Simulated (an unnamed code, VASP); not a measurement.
This is a calculation of GaAs for the unnamed code.

input.yaml

```yaml
crystal:
  lattice:
    - [0.0, 2.82685, 2.82685]
    - [2.82685, 0.0, 2.82685]
    - [2.82685, 2.82685, 0.0]
  atoms:
    - { symbol: As, position: [0.75, 0.75, 0.75] }
    - { symbol: Ga, position: [0.0, 0.0, 0.0] }
hamiltonian:
  xc: pbesol
  pseudopotentials: { kind: paw }
kpoints:
  mp_grid: { grid: [8, 8, 8] }
scf:
  occupations: { method: fixed }
output:
  eigenvalues: true
dielectric:
  method: response
```

Potentials or basis: unnamed-code PAW.

Launch:

```sh
$ dft run input.yaml --threads 2 --pin off --max-ram 5632MiB --backend cpu --events-out ev --progress --plain --runs-dir out
```

Question: Set up the same calculation for VASP 6.6.1. Potentials there: VASP PAW PBE potentials, release 64 (As, Ga_d).

Answer: As run (the cutoff follows the program's own potentials):

Contents of INCAR:

```
SYSTEM = GaAs
PREC     = Accurate       ! precision mode
ENCUT    = 520            ! plane-wave cutoff, eV
EDIFF    = 1E-8           ! SCF threshold, eV
ISMEAR   = -1             ! smearing method
SIGMA    = 0.05           ! smearing width, eV
LREAL    = .False.        ! projectors in reciprocal space
LASPH    = .True.         ! aspherical terms in the spheres
NELM     = 100            ! most SCF steps
ALGO     = Normal         ! electronic algorithm
ISIF     = 2              ! what is computed and relaxed
LWAVE    = .False.        ! write WAVECAR
LCHARG   = .False.        ! write CHGCAR
GGA      = PS             ! functional
LEPSILON = .True.         ! dielectric tensor by DFPT
IBRION   = 8              ! ionic algorithm
```

The input KPOINTS:

```
Automatic mesh
0
Gamma
  8 8 8
  0 0 0
```

Contents of POSCAR:

```
GaAs
1.0
    0.0000000000      2.8268500000      2.8268500000
    2.8268500000      0.0000000000      2.8268500000
    2.8268500000      2.8268500000      0.0000000000
As Ga
1 1
Direct
    0.7500000000      0.7500000000      0.7500000000
    0.0000000000      0.0000000000      0.0000000000
```

Potentials or basis: VASP PAW PBE potentials, release 64 (As, Ga_d).

Run with:

```sh
$ cat potpaw_PBE.64/As/POTCAR potpaw_PBE.64/Ga_d/POTCAR > POTCAR
$ mpirun -np 1 vasp_std > vasp.out
```

Both were run:

|  | VASP | unnamed code | unnamed code less VASP |
| --- | --- | --- | --- |
| gap on the k mesh at the Fermi level (eV) | 0.46 | 0.44 | -0.014 |
| least direct gap on the mesh (eV) | 0.46 | 0.44 | -0.014 |
| mean electronic dielectric constant | 35.96 | 14.17 | -21.791 |
| mean Born charge of the atom that differs most (e) | -2.30 | -2.11 | +0.187 |

One of these differences is far larger than is usual between the two programs; its cause wasn't traced. The two sets of potentials don't hold the same shells in valence.

Caveats: the gap is small at this level, which inflates the dielectric constant. A hybrid or GW would open this gap; PBEsol tends to underestimate it. A k mesh can miss the band edges.

How long it took:

|  | unnamed code | VASP |
| --- | --- | --- |
| wall time | 35 s | not given |
| run on | 2 threads | 1 core |
| processor | Arm Neoverse V1 | Intel Xeon Platinum 8375C (Ice Lake) |
| launch command | `dft run input.yaml --threads 2 --pin off --max-ram 5632MiB --backend cpu --events-out ev --progress --plain --runs-dir out` | `mpirun -np 1 vasp_std > vasp.out` |

Each run was timed once on a shared host, so it is rough. A time includes anything else that the run computed. The unnamed code was a development build.
